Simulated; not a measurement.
Predict the output of the script below (unnamed code's Python interface).

`run_plan.py`
```python
import dft as az


def main() -> None:
    lattice = az.Lattice.of(
        (6.877587, 0.0, 0.0),
        (0.0, 6.877587, 0.0),
        (0.0, 0.0, 4.225816),
    )
    sites = [
        ('Nb', (0.5, 0.0, 0.802035)),
        ('Nb', (0.0, 0.5, 0.197965)),
        ('V', (0.5, 0.5, 0.5)),
        ('V', (0.0, 0.0, 0.5)),
        ('O', (0.290676, 0.492735, 0.269484)),
        ('O', (0.492735, 0.709324, 0.730516)),
        ('O', (0.5, 0.0, 0.22542)),
        ('O', (0.507265, 0.290676, 0.730516)),
        ('O', (0.709324, 0.507265, 0.269484)),
        ('O', (0.790676, 0.992735, 0.730516)),
        ('O', (0.992735, 0.209324, 0.269484)),
        ('O', (0.0, 0.5, 0.77458)),
        ('O', (0.007265, 0.790676, 0.269484)),
        ('O', (0.209324, 0.007265, 0.730516)),
    ]
    crystal = az.Crystal(lattice=lattice)
    for symbol, position in sites:
        crystal = crystal.atom(symbol, position)
    crystal = crystal.moments(V=1.5)

    calc = (
        crystal.calculation()
        .kpoints(3, 3, 5)
        .hubbard('V', 'd', u=6.9, j=0.9)
        .functional('PBE')
        .spin(az.SpinTreatment.COLLINEAR)
        .occupations('Fermi-Dirac', width=0.01)
    )
    session = calc.session()
    print('features:', ', '.join(session.active_features))
    print('SCF threshold (eV):', session.dr2_threshold)
    planned = session.plan(dry_run=True)
    told = planned.describe()
    for name in ('ecut_ev', 'ecutrho_ev', 'n_bands', 'nominal_top_band', 'n_pw_range', 'fft_dense', 'fft_smooth', 'n_sym_ops', 'cell_volume_ang3'):
        print(f'{name:18s} {told[name]}')
    for notice in planned.prep()['deck_notices']:
        print('resolved:', notice['kind'])


if __name__ == '__main__':
    main()
```

```console
$ python run_plan.py
DeckWarning: basis.ecutwfc = 420 eV, auto-derived from the records' recommended cutoffs: set by Nb (normal level)
features: AnyPaw, Paw, PbeFamilyXc, Hubbard, HubbardAllElectronProjectors, FractionalOccupations, CollinearSpin
SCF threshold (eV): 1e-07
ecut_ev            420.0
ecutrho_ev         1680.0
n_bands            72
nominal_top_band   56
n_pw_range         [3889, 3926]
fft_dense          [48, 48, 30]
fft_smooth         [45, 45, 30]
n_sym_ops          8
cell_volume_ang3   199.88618021395516
resolved: cutoff_auto_derived
resolved: cutoff_auto_derived
resolved: projection_atom
resolved: projection_atom
resolved: projection_atom
resolved: n_bands_auto_derived
resolved: mixing_algorithm_auto_resolved
resolved: check_enabled
```
(Warnings from the package without file and line.)

The structure comes from a database and needn't be a stable phase.

Timing: the run behind this (14 atoms in its input) needed 0.7 s (wall time) on one thread of Intel Xeon Platinum 8488C (Sapphire Rapids). The host was shared, so the time is rough. The program was a development build.
